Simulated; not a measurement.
Crystal: BiBrO.

```
CELL_PARAMETERS angstrom
3.91600 0.00000 0.00000
0.00000 3.91600 0.00000
0.00000 0.00000 8.07700
ATOMIC_POSITIONS crystal
Bi 0.50000 0.00000 0.84600
Bi 0.00000 0.50000 0.15400
Br 0.50000 0.00000 0.34700
Br 0.00000 0.50000 0.65300
O 0.50000 0.50000 0.00000
O 0.00000 0.00000 0.00000
```

```yaml
Program: an electronic-structure code
Task: relaxation of cell and atoms
Functional: PBE
Dispersion: D4
Potentials_or_basis: built-in PAW
Cutoff: "420 eV (not typed: the program's choice for these potentials)"
k_mesh: 7 × 7 × 4
Occupations: fermi-dirac, width 0.05 eV
Spin: no spin polarisation
```

At the start: volume 20.64 Å³/atom.

**Question.** How do energy, volume and symmetry change on relaxing?

**Answer.** It ends after 8 steps and the volume is 20.98 Å³/atom (+1.6 %); space group P4/nmm (No. 129, to 0.05 Å).

The path:
| step | energy change (eV) | largest force (eV/Å) | volume (Å³) |
| --- | --- | --- | --- |
| 1 | 0.0000 | 0.3803 | 123.86 |
| 2 | -0.0016 | 0.3648 | 125.89 |
| 3 | -0.0094 | 0.0170 | 125.81 |
| 4 | -0.0100 | 0.0026 | 125.57 |
| 5 | -0.0099 | 0.0012 | 125.62 |
| 6 | -0.0125 | 0.0014 | 125.62 |
| 7 | -0.0123 | 0.0006 | 125.86 |
| 8 | -0.0126 | 0.0006 | 125.86 |

Final structure:
```yaml
crystal:
  lattice:
    - [3.93310, 0.00000, 0.00000]
    - [0.00000, 3.93310, 0.00000]
    - [0.00000, 0.00000, 8.13591]
  atoms:
    - { symbol: Bi, position: [0.50000, 0.00000, 0.84499] }
    - { symbol: Bi, position: [0.00000, 0.50000, 0.15501] }
    - { symbol: Br, position: [0.50000, 0.00000, 0.34526] }
    - { symbol: Br, position: [0.00000, 0.50000, 0.65474] }
    - { symbol: O, position: [0.50000, 0.50000, 0.00000] }
    - { symbol: O, position: [0.00000, 0.00000, 0.00000] }
```

Caveat: the plane-wave basis is chosen anew once the cell has moved, so the energies of steps on either side of that aren't comparable.

Timing: the PBE+D4 cell relaxation behind this (6 atoms in its input) took 11 s of wall time on 2 threads of AMD EPYC 9R45 (Zen 5), with a peak memory of 0.53 GiB. Launch command: `dft run input.yaml --threads 2 --pin off --max-ram 5632MiB --backend cpu --events-out ev --progress --plain --runs-dir out`. The host was shared with other jobs. The program was a development build.
